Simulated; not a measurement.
# CsO (Immm): equation of state

One table from this session's results is given with a row withheld; the runs are named, their logs left out.

Program: an electronic-structure code. Level of theory: DFT PBEsol, scalar-relativistic, plane waves, PAW. These are calculated values, not measurements.

1 further run of the same task is left out (it didn't finish).

## Starting point

It takes space group Immm (No. 71, orthorhombic). Conventional cell: a = 4.272 Å, b = 6.365 Å, c = 7.439 Å, α = 90.00°, β = 90.00°, γ = 90.00°. Around Cs (site symmetry mm2) lie 6 O at 2.91 to 3.09 Å. O (site symmetry m2m) is surrounded by 1 O at 1.48 Å.

As a file:

```
CELL_PARAMETERS angstrom
-2.13585 3.18233 3.71961
2.13585 -3.18233 3.71961
2.13585 3.18233 -3.71961
ATOMIC_POSITIONS crystal
Cs 0.25472 0.25472 0.00000
Cs 0.74528 0.74528 0.00000
O 0.61646 0.00000 0.61646
O 0.38354 0.00000 0.38354
```

An earlier run at PBEsol left this cell at 25.282 Å³/atom and -0.01 GPa (8×8×8 mesh).

Volume factors to run: 0.980, 1.020, 0.960, 1.040.

Set-up of the first run:

File input.yaml:

```yaml
crystal:
  lattice:
    - [-2.1215173131, 3.1609693881, 3.694649532]
    - [2.1215173131, -3.1609693881, 3.694649532]
    - [2.1215173131, 3.1609693881, -3.694649532]
  atoms:
    - { symbol: Cs, position: [0.2547238742, 0.2547238742, 0.0] }
    - { symbol: Cs, position: [0.7452761258, 0.7452761258, 0.0] }
    - { symbol: O, position: [0.6164587687, 0.0, 0.6164587687] }
    - { symbol: O, position: [0.3835412313, 0.0, 0.3835412313] }
basis:
  ecutwfc: 420
  ecutrho_ratio: 4
kpoints:
  mp_grid: { grid: [8, 8, 8] }
hamiltonian:
  xc: pbesol
scf:
  occupations: { method: gaussian, width: 0.05 }
output:
  forces: true
  stress: true
  eigenvalues: true
relax:
  f_tol: 0.01
  max_steps: 40
  cell: { stress_tol: 0.1, fix: [volume] }
```

Among the steps run: At 0.980 of the relaxed volume; Scaling the volume by 1.020; At 0.960 of the relaxed volume; Volume × 1.040.

One table of the session follows, with a row left open; its other results are not shown here.

It belongs to the step «The fit». 

```
volume (Å³/atom)  energy (meV/atom)  pressure (GPa)  gap (eV)
          24.271               3.39            1.13      1.81
          24.777               0.81            0.52      1.77
          25.282               0.00           -0.01      1.73
          25.788                  ?               ?         ?
          26.293               2.94           -0.86      1.67
```

Q: Estimate the row for volume (Å³/atom) = 25.788 from the others.

Worked estimate for «energy (meV/atom)». A straight line through the neighbours (25.282, 0.00) and (26.293, 2.94) gives 0.00 + (2.94 − 0.00) × (25.788 − 25.282) / (26.293 − 25.282) = 1.47; a parabola fitted to 3 rows on both sides gives 0.71.

**Answer.** energy (meV/atom): 0.81; pressure (GPa): -0.47; gap (eV): 1.70. In «energy (meV/atom)» the line misses by +0.66 and the parabola by -0.10.

Wall time of the runs with 4 atoms in the input, where recorded: PBEsol single point, 25 s; PBEsol fixed-volume relaxation (4 runs), 24 to 28 s each. They ran on 4 threads (processor not recorded). This isn't a like-for-like benchmark. The program was a development build.
